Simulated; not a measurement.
BaO: a sublattice moved along a line

Level of theory: DFT PBEsol, scalar-relativistic, plane waves, PAW. The runs took a 420 eV cutoff, a Γ-centred 6×6×6 mesh and Gaussian smearing (0.05 eV). Spin–orbit coupling is left out, which matters for the heavy elements here. No spin polarisation. Energies are free energies at this smearing, counted from the undisturbed cell; pressure is positive in compression.

The undisturbed cell (as given, not relaxed at this level; it stands at -4.9 GPa; this form isn't the usual structure):

```
CELL_PARAMETERS angstrom
4.75922 0.00000 0.00000
0.00000 4.75922 0.00000
0.00000 0.00000 3.95136
ATOMIC_POSITIONS crystal
Ba 0.00000 0.50000 0.27246
Ba 0.50000 0.00000 0.72754
O 0.50000 0.50000 0.00000
O 0.00000 0.00000 0.00000
```

Every Ba atom is moved by x along the Cartesian unit vector (-0.911, 0.000, -0.412); the cell and all other atoms stay fixed.

```tsv
x (Å)	ΔE (meV/cell)	force along x on the moved atoms (eV/Å)	pressure (GPa)	gap on the mesh (eV)
-0.1000	17.6	0.36	-4.7	2.71
-0.0500	4.3	0.17	-4.8	2.71
0.0000	0.0	0.00	-4.9	2.70
0.0250	1.1	?	-4.9	?
0.0750	9.8	-0.26	-4.7	2.71
```

(1) Give the withheld values.

Answers

(1) force along x on the moved atoms (eV/Å) at x (Å) = 0.0250: -0.09; gap on the mesh (eV) at x (Å) = 0.0250: 2.70.

Time and hardware: 5 of the runs behind this (PBEsol single point; inputs of 4 atoms) took 5 to 14 s of wall time each (median 14 s), on one thread (processor not recorded). Launch command: `dft run input.yaml --threads 1 --pin off --max-ram 1228MiB --backend cpu --events-out ev --progress --plain --runs-dir out`. The program was a development build.
